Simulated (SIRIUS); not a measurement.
Crystal: YN.

```
Y N
1.0
     0.00000    2.64799    2.64799
     2.64799    0.00000    2.64799
     2.64799    2.64799    0.00000
Y N
1 1
Direct
  0.00000 0.00000 0.00000
  0.25000 0.25000 0.25000
```

The cell comes from a database or a generator and needn't be the stable form of this composition.

```yaml
Program: SIRIUS 7.12.0
Task: single point
Functional: PBEsol
Potentials_or_basis: all-electron FP-LAPW
Cutoff: 261 eV
Basis: apw+lo standard
k_mesh: 9 × 9 × 9
Occupations: fermi-dirac, width 0.05 eV
Spin: no spin polarisation
```

On this cell: largest force zero by symmetry; band gap on the k mesh 2.01 eV, indirect (least direct gap 2.25 eV).

The same run follows on a disturbed copy (atoms moved at random):

```
CELL_PARAMETERS angstrom
0.00000 2.64799 2.64799
2.64799 0.00000 2.64799
2.64799 2.64799 0.00000
ATOMIC_POSITIONS crystal
Y 0.00642 0.00506 0.99128
N 0.24980 0.25793 0.24602
```

What does the disturbed cell give?

The energy moves by +1.0 meV/atom; largest force 0.173 eV/Å; band gap on the k mesh 2.00 eV, indirect (least direct gap 2.23 eV).

Forces in eV/Å, atoms in the order of the input:
```
Y    0.153 -0.034 -0.074
N   -0.153  0.033  0.074
```

Caveats: an odd mesh through Γ misses points on the zone boundary, where band edges often lie.

Of two timed runs behind this (PBEsol single point; inputs of 2 atoms), the shorter took 90 s of wall time and the longer 11 min, on one thread of Arm Neoverse V2. The hosts were shared with other jobs.
